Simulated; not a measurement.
Compressing NbPd3

These are results of DFT PBEsol, scalar-relativistic, plane waves, PAW, not measurements. Settings: 420 eV cutoff, 16×16×16 k-mesh, Gaussian smearing of 0.10 eV, no spin polarisation.

Reference structure (relaxed):

```yaml
crystal:
  lattice:
    - [-1.93873, 1.93873, 3.98300]
    - [1.93873, -1.93873, 3.98300]
    - [1.93873, 1.93873, -3.98300]
  atoms:
    - { symbol: Nb, position: [0.00000, 0.00000, 0.00000] }
    - { symbol: Pd, position: [0.75000, 0.25000, 0.50000] }
    - { symbol: Pd, position: [0.25000, 0.75000, 0.50000] }
    - { symbol: Pd, position: [0.50000, 0.50000, 0.00000] }
```

Cell and atoms are relaxed at each pressure within the symmetry of the start, at zero temperature, so transitions that lower the symmetry aren't seen. The k-mesh given is that at zero pressure and may differ at others. a, b and c are the lengths of the cell vectors above.

Pressures computed: -1, 1, 4, 12, 25, 50, 90 GPa.

(1) At which pressure does the cell have a = 4.828, b = 4.828 and c = 4.828 Å?

Results:

(1) About 1 GPa, where V/V0 = 0.996.

Time and hardware: 8 of the runs behind this (inputs of 4 atoms) needed 59 s to 2.4 min of wall time each (median 1.8 min), on one thread of Arm Neoverse V2 or Intel Xeon Platinum 8488C (Sapphire Rapids). Of these: PBEsol cell relaxation, 2.4 min. The hosts were shared with other jobs. The program was a development build.
